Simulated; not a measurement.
A first try at a short molecular-dynamics run of TlCl, space group Fm-3m, using the DFT code, driven from Python.

Contents of `tlcl.cif`:
```cif
data_TlCl
_cell_length_a 4.553132
_cell_length_b 4.553132
_cell_length_c 4.553132
_cell_angle_alpha 60.00000
_cell_angle_beta 60.00000
_cell_angle_gamma 60.00000
_symmetry_space_group_name_H-M 'P 1'
_symmetry_Int_Tables_number 1
loop_
_symmetry_equiv_pos_as_xyz
'x, y, z'
loop_
_atom_site_label
_atom_site_type_symbol
_atom_site_fract_x
_atom_site_fract_y
_atom_site_fract_z
Tl1 Tl    0.000000    0.000000    0.000000
Cl2 Cl    0.500000    0.500000    0.500000
```

The script, `md_tlcl.py`:
```python
# -*- coding: utf-8 -*-
import json

import dft as az
from ase import Atoms
from ase.io import read
from ase.neighborlist import neighbor_list
import matplotlib.pyplot as plt
import numpy as np

atoms = read("tlcl.cif")
system = az.Crystal.from_ase(atoms)

calculation = (
    system.supercell(2, 2, 1).calculation()
    .functional("lda")
    .basis(420)
    .kpoints(mesh=(2, 2, 2))
    .occupations("Gaussian", width=0.02)
    .md("npt_langevin", timestep=3.0, steps=25, friction=0.05, pressure=0, initial_velocities="maxwell_boltzmann", seed=260)
)
done = calculation.run(threads=1, pin="off", events_out="tlcl.ndjson")
with open("tlcl.ndjson") as stream:
    events = [json.loads(line) for line in stream]
steps = [e["data"] for e in events if e["event"] == "md_step"]
r = done.report

print(" step   t (fs)     E_pot (eV)   E_kin (eV)    T (K)   P (GPa)")
for s in steps[::1]:
    print(f"{s['step']:5d} {s['time_fs']:8.1f} {s['lagrangian_ev']:14.4f} {s['e_kin_ev']:12.4f} {s['temperature_k']:8.1f} {s['instantaneous_pressure_gpa']:9.3f}")

temperature = np.array([s["temperature_k"] for s in steps])
print(f"mean temperature of the second half {temperature[len(steps) // 2 :].mean():.1f} K")

time = [s["time_fs"] for s in steps]
fig, ax = plt.subplots(figsize=(5, 3))
ax.plot(time, [s["lagrangian_ev"] - steps[0]["lagrangian_ev"] for s in steps], label="potential")
ax.plot(time, [s["e_kin_ev"] for s in steps], label="kinetic")
ax.set(xlabel="time (fs)", ylabel="energy (eV)")
ax.legend()
fig.tight_layout()
fig.savefig("md.png", dpi=100)

symbols = [site.symbol for site in done.lattice.sites]
pairs = np.concatenate([neighbor_list("d", Atoms(symbols, positions=s["positions_ang"], cell=done.lattice.cell_ang, pbc=True), 4.5) for s in steps[len(steps) // 2 :]])
counts, edges = np.histogram(pairs, bins=np.arange(0.5, 4.51, 0.25))
for low, count in zip(edges, counts / (len(symbols) * len(steps[len(steps) // 2 :]))):
    print(f"{low:4.2f}-{low + 0.25:4.2f} A  {count:6.2f} neighbours an atom")

print("last positions (A) and velocities (A/fs)")
for site, xyz, vel in zip(done.lattice.sites, steps[-1]["positions_ang"], steps[-1]["velocities_ang_fs"]):
    print(f"{site.symbol:2s}", " ".join(f"{v:8.4f}" for v in xyz), " ", " ".join(f"{v:9.5f}" for v in vel))
```

```console
$ python md_tlcl.py
Traceback (most recent call last):
  File "md_tlcl.py", line 22, in <module>
    done = calculation.run(threads=1, pin="off", events_out="tlcl.ndjson")
  ...
dft.RefusalError: invalid value for `md.temperature`: is required — the nvt_* ensembles, npt_langevin and the maxwell_boltzmann velocity draw need a target temperature in K
```
(Library frames cut from the traceback.)

Why does it end like this?

The fault: temperature left out. The change:

```diff
--- before
+++ after
@@ -19,3 +19,3 @@
     .occupations("Gaussian", width=0.02)
-    .md("npt_langevin", timestep=3.0, steps=25, friction=0.05, pressure=0, initial_velocities="maxwell_boltzmann", seed=260)
+    .md("npt_langevin", timestep=3.0, steps=25, temperature=800, friction=0.05, pressure=0, initial_velocities="maxwell_boltzmann", seed=260)
 )
```

After the fix:

```console
$ python md_tlcl.py
DeckWarning: md: disabling space-group detection — thermal motion breaks the input geometry's symmetry, so no spatial operation reduces the k-mesh or symmetrises the density; time reversal is kept, so that k and −k are solved as one point where they differ [...]
 step   t (fs)     E_pot (eV)   E_kin (eV)    T (K)   P (GPa)
    0      0.0    -48769.2848       0.7239    700.0    -2.084
    1      3.0    -48769.2846       0.4563    441.2    -2.188
    2      6.0    -48769.2867       0.5284    511.0    -2.140
    3      9.0    -48769.2886       0.5382    520.5    -2.113
    4     12.0    -48769.2904       0.6248    604.2    -2.050
    5     15.0    -48769.2946       0.8074    780.8    -1.932
    6     18.0    -48769.3000       0.8874    858.2    -1.842
    7     21.0    -48769.3022       0.9204    890.1    -1.766
    8     24.0    -48769.2997       0.9040    874.2    -1.703
    9     27.0    -48769.2941       1.2860   1243.6    -1.463
   10     30.0    -48769.2845       1.1347   1097.3    -1.422
   11     33.0    -48769.2723       1.0663   1031.1    -1.329
   12     36.0    -48769.2572       1.0838   1048.1    -1.205
   13     39.0    -48769.2406       1.1202   1083.3    -1.090
   14     42.0    -48769.2261       0.8568    828.6    -1.114
   15     45.0    -48769.2093       0.6589    637.1    -1.128
   16     48.0    -48769.1921       0.6122    592.0    -1.099
   17     51.0    -48769.1779       0.9194    889.1    -0.920
   18     54.0    -48769.1619       1.3172   1273.8    -0.687
   19     57.0    -48769.1439       1.0602   1025.2    -0.695
   20     60.0    -48769.1203       1.1859   1146.8    -0.535
   21     63.0    -48769.0930       1.1272   1090.0    -0.468
   22     66.0    -48769.0682       1.1447   1107.0    -0.393
   23     69.0    -48769.0529       1.2300   1189.5    -0.317
   24     72.0    -48769.0400       0.7427    718.2    -0.488
   25     75.0    -48769.0214       0.9973    964.5    -0.332
mean temperature of the second half 965.0 K
0.50-0.75 A    0.00 neighbours an atom
0.75-1.00 A    0.00 neighbours an atom
1.00-1.25 A    0.00 neighbours an atom
1.25-1.50 A    0.00 neighbours an atom
1.50-1.75 A    0.00 neighbours an atom
1.75-2.00 A    0.00 neighbours an atom
2.00-2.25 A    0.00 neighbours an atom
2.25-2.50 A    0.00 neighbours an atom
2.50-2.75 A    0.00 neighbours an atom
2.75-3.00 A    1.29 neighbours an atom
3.00-3.25 A    1.87 neighbours an atom
3.25-3.50 A    2.37 neighbours an atom
3.50-3.75 A    0.48 neighbours an atom
3.75-4.00 A    0.04 neighbours an atom
4.00-4.25 A    0.87 neighbours an atom
4.25-4.50 A    3.90 neighbours an atom
last positions (A) and velocities (A/fs)
Tl  -0.0587  -0.0410   0.1879     0.00298   0.00020  -0.00149
Cl   4.1056   2.8419   1.9415     0.00335   0.00265  -0.00400
Tl   2.4180   3.8658  -0.0761     0.00076   0.00190   0.00187
Cl   6.6393   6.2835   1.7240     0.00034  -0.00354   0.00012
Tl   4.5509  -0.0566  -0.1735     0.00342  -0.00124   0.00002
Cl   8.9277   2.2681   1.7431    -0.00522  -0.00547  -0.00202
Tl   6.7732   3.9576  -0.0069     0.00175   0.00075  -0.00192
Cl  11.2500   6.2972   1.6888     0.00134  -0.01366   0.00444
```
(Warnings from the package without file and line, shortened.)

Absolute energies stand on the zero of these potentials, so only differences at equal settings mean something. A total without «per atom» is that of the cell as typed. The k-point mesh is coarse, and energy and stress weren't tested for convergence. Spin-orbit coupling, which matters for elements this heavy, is left out. The structure comes from a database of computed cells and needn't be a stable or known phase. A small cell, a coarse mesh and a very short run: it shows the set-up and gives no equilibrium averages. The whole script took 94 s on 1 thread of Arm Neoverse V2 (shared host), peak memory 0.65 GiB.

(A comment or docstring line of the script was reworded after the run, the code is as it ran; lines on the test bed's own set-up are left out of the output.)
